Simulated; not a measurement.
TlBiSe2, 4 atoms in the cell. Symmetry: R-3m, No. 166, trigonal system. The conventional cell has a = 4.282 Å, b = 4.282 Å, c = 22.755 Å, α = 90.00°, β = 90.00°, γ = 120.00°. Bi (site symmetry -3m) is surrounded by 6 Se at 2.97 Å. Tl (site symmetry -3m) has 6 Se at 3.28 Å as nearest neighbours. Se (site symmetry 3m) is surrounded by 3 Bi at 2.97 Å and 3 Tl at 3.28 Å. The cell comes from a database or a generator and needn't be the stable form of this composition.

```yaml
Program: an electronic-structure code
Task: single point
Functional: PBE
Potentials_or_basis: built-in PAW
Cutoff: "420 eV (not typed: the program's choice for these potentials)"
k_mesh: 7 × 7 × 7
Occupations: gaussian, width 0.019 eV
Spin: no spin polarisation
```

Potentials or basis: built-in PAW.

Command:

```bash
$ dft run input.yaml --threads 2 --pin off --max-ram 5632MiB --backend cpu --events-out ev --progress --plain --runs-dir out
```

Hardware: 2 threads of AMD EPYC (Zen 3), with other jobs on the host.

**Question.** How long does it take, and how much memory?

**Answer.** It took 17 s on 2 threads of AMD EPYC (Zen 3) (shared host), peak memory 0.52 GiB. Counts: scf iterations 7, plane waves 2347, k points 44, bands 36.
